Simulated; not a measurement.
## How C converges under different mixers and occupations

We look at C: a measured crystal structure (space group Fd-3m), with 2 atoms per cell. Source: COD entry 9011575; it may be a high-temperature, high-pressure or metastable form.

```
CELL_PARAMETERS angstrom
0.00000 1.78340 1.78340
1.78340 0.00000 1.78340
1.78340 1.78340 0.00000
ATOMIC_POSITIONS crystal
C 0.50000 0.50000 0.50000
C 0.75000 0.75000 0.75000
```

Numbers behind element symbols give the atom's place in this list.

Theory: DFT, PBE, PAW, plane waves, scalar-relativistic (development build ahead of 0.2.0).

| Setting | Value |
| --- | --- |
| Plane-wave cutoff | 420 eV |
| k-point mesh | 14×14×14 (Γ-centred) |
| Occupations | Fermi–Dirac smearing, 0.1 eV |
| Valence electrons | 8 |
| Spin | off |

The starting density is a sum of atomic densities corrected by a trained network, so it is already close to self-consistency.

Gaps of semilocal functionals run low against measured ones.

The run was started with:
```sh
dft run input.yaml --threads 2 --pin off --max-ram 5120MiB --backend cpu --events-out ev --progress --plain --runs-dir out
```

Machine: 2 threads of Arm Neoverse V1, with other jobs on the host.

Each row changes the named settings. The search for lower states is off throughout, and rows that name a mixer don't switch to direct minimisation unless they say so. “A, then B” is a new run with the settings A changed by B. Counts include iterations that the program adds to test a close or to solve more bands, and some failed runs stop two short of their limit.

| settings | iteration limit | outcome | wall time (s) | result against the default run |
| --- | --- | --- | --- | --- |
| default SCF settings | default | converged in 6 iterations | 0.5 | reference |
| fixed occupations | 50 | converged in 6 iterations | 0.5 | free energy unchanged, zero-width estimate unchanged |
| Methfessel–Paxton smearing, width 0.05 eV | 50 | converged in 5 iterations | 0.46 | free energy unchanged, zero-width estimate unchanged |
| iteration limit 8 | 8 | converged in 5 iterations | 0.46 | the same free energy |
| Broyden, β 0.7, preconditioner LDOS | 50 | converged in 4 iterations | 0.43 | the same free energy |
| Broyden, β 0.7, history 8, no preconditioner | 50 | converged in 4 iterations | 0.43 | the same free energy |
| cutoff 30 eV | 50 | input refused | 0.04 | inconsistent input (basis.ecutwfc, kpoints): the smallest per-k basis holds n_pw = 1 plane waves (k-point 0, counted from 0 among those solved) but the deck needs at least 5 band(s) per channel, [...] |
| cutoff 520 eV | default | converged in 6 iterations | 0.56 | free energy shifted by -3.3 meV/atom |
| 0 bands beyond the filled ones | 50 | input refused | 0.04 | inconsistent input (scf.n_extra_bands, scf.occupations.method): n_bands = 4 leaves no empty band above the 4 bands per channel that the deck's 8 electrons occupy, [...] |
| 0 bands beyond the filled ones, then 12 bands beyond the filled ones | 50 | converged in 6 iterations | 0.58 | the same free energy |
| linear mixing, β 0.7, Kerker | 50 | converged in 6 iterations | 0.49 | the same free energy |

With the default settings (MSR1 mixing, preconditioner none) the run converges, with a gap of 4.14 eV on the k-mesh. At the default threshold and band count the same state takes 4 iterations at best (“Broyden, β 0.7, preconditioner LDOS”) and 6 at worst (“linear mixing, β 0.7, Kerker”). 2 of 11 runs gave no result.
